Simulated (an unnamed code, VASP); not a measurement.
# One calculation of WC (Qusongite), two programs

INCAR

```
SYSTEM = WC
PREC = Accurate
ENCUT = 600
EDIFF = 1E-6
ISMEAR = 0
SIGMA = 0.1
LREAL = .False.
LASPH = .True.
NELM = 100
ALGO = Normal
ISIF = 3
LWAVE = .False.
LCHARG = .False.
GGA = PE
IBRION = 2
NSW = 100
EDIFFG = -0.005
```

The input KPOINTS:

```
Automatic mesh
0
Gamma
  18 18 14
  0 0 0
```

Contents of POSCAR:

```
WC
1.0
    2.9065000000      0.0000000000      0.0000000000
   -1.4532500000      2.5171028361      0.0000000000
    0.0000000000      0.0000000000      2.8366000000
W C
1 1
Direct
    0.0000000000      0.0000000000      0.0000000000
    0.6666666667      0.3333333333      0.5000000000
```

Input for the unnamed code:

```yaml
crystal:
  lattice:
    - [2.9065, 0.0, 0.0]
    - [-1.45325, 2.5171028361, 0.0]
    - [0.0, 0.0, 2.8366]
  atoms:
    - { symbol: W, position: [0.0, 0.0, 0.0] }
    - { symbol: C, position: [0.6666666667, 0.3333333333, 0.5] }
basis:
  ecutwfc: 420
kpoints:
  mp_grid: { grid: [18, 18, 14] }
hamiltonian:
  xc: pbe
scf:
  occupations: { method: gaussian, width: 0.1 }
output:
  forces: true
  stress: true
  eigenvalues: true
  write_density: true
  write_potential: true
  elf: true
  volumetric_format: npy
relax:
  adjacent_minimum: "off"
  f_tol: 0.005
  max_steps: 80
  cell: { stress_tol: 0.05 }
```

Alike in both runs: task relaxation of cell and atoms; functional PBE; k mesh 18 × 18 × 14; occupations gaussian, width 0.1 eV; no spin polarisation.

|  | VASP | unnamed code |
| --- | --- | --- |
| version | VASP 6.6.1 | unnamed code |
| potentials or method | VASP PAW PBE potentials, release 64 (W_sv, C) | scalar-relativistic, plane waves, PAW |
| plane-wave cutoff (eV) | 600 | 420 |
| valence electrons in the cell | 18 | 18 |

```csv
,VASP,unnamed code,unnamed code less VASP
"gap on the k mesh at the Fermi level, each at its own relaxed structure (eV)",none,none,-
relaxed volume (Å³/atom),10.55,10.52,-0.027
relaxed cell length with the largest relative difference (Å),2.850,2.847,-0.0027
energy change over the relaxation (meV/atom),-4,-3,+1.0
```

A gap of «none» marks a metal or a gap that the smearing closes.

The runs have no spin-orbit coupling, so splittings on W are missing. PBE usually gives volumes a little too large and moduli too small. Zero-point motion and thermal expansion aren't in these numbers.

How long it took:

- unnamed code: 57 s of wall time on 1 thread of an Intel Xeon at 2.7 GHz, started by `dft run input.yaml --threads 1 --pin off --max-ram 2560MiB --backend cpu --events-out ev --progress --plain --runs-dir out`.

Each run was timed once on a host shared with other jobs, which can slow it. The unnamed code's time covers its whole relaxation, of 5 steps. The unnamed code was a development build. These times show the scale of the cost.
